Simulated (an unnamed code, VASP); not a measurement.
## ZrS: VASP beside the unnamed code

```xyz
8
Lattice="5.1662 0.0000 0.0000 0.0000 -5.1662 0.0000 0.0000 0.0000 -5.1662" Properties=species:S:1:pos:R:3 pbc="T T T"
Zr    0.0000   -5.1662   -5.1662
Zr    2.5831   -2.5831   -5.1662
Zr    2.5831   -5.1662   -2.5831
Zr    0.0000   -2.5831   -2.5831
S     2.5831   -5.1662   -5.1662
S     0.0000   -2.5831   -5.1662
S     0.0000   -5.1662   -2.5831
S     2.5831   -2.5831   -2.5831
```

Alike in both runs: task single point; functional PBEsol; k mesh 12 × 12 × 12; occupations gaussian, width 0.15 eV; no spin polarisation.

|  | VASP | unnamed code |
| --- | --- | --- |
| version | VASP 6.6.1 | unnamed code |
| potentials or method | VASP PAW PBE potentials, release 64 (Zr_sv, S) | scalar-relativistic, plane waves, PAW |
| plane-wave cutoff (eV) | 520 | 420 |
| valence electrons in the cell | 72 | 72 |

The unnamed code gave:

```
gap on the k mesh at the Fermi level (eV) : none
pressure (GPa)                            : 0.0
```

Task: Which values does VASP return?

Result: gap on the k mesh at the Fermi level (eV): none; pressure (GPa): 0.2.

A gap of «none» marks a metal or a gap that the smearing closes. The functional is the same, so the differences come from potentials, cutoffs and numerics.

Caveats: the PAW data sets were made with another functional, which shifts forces and pressure a little (VASP).
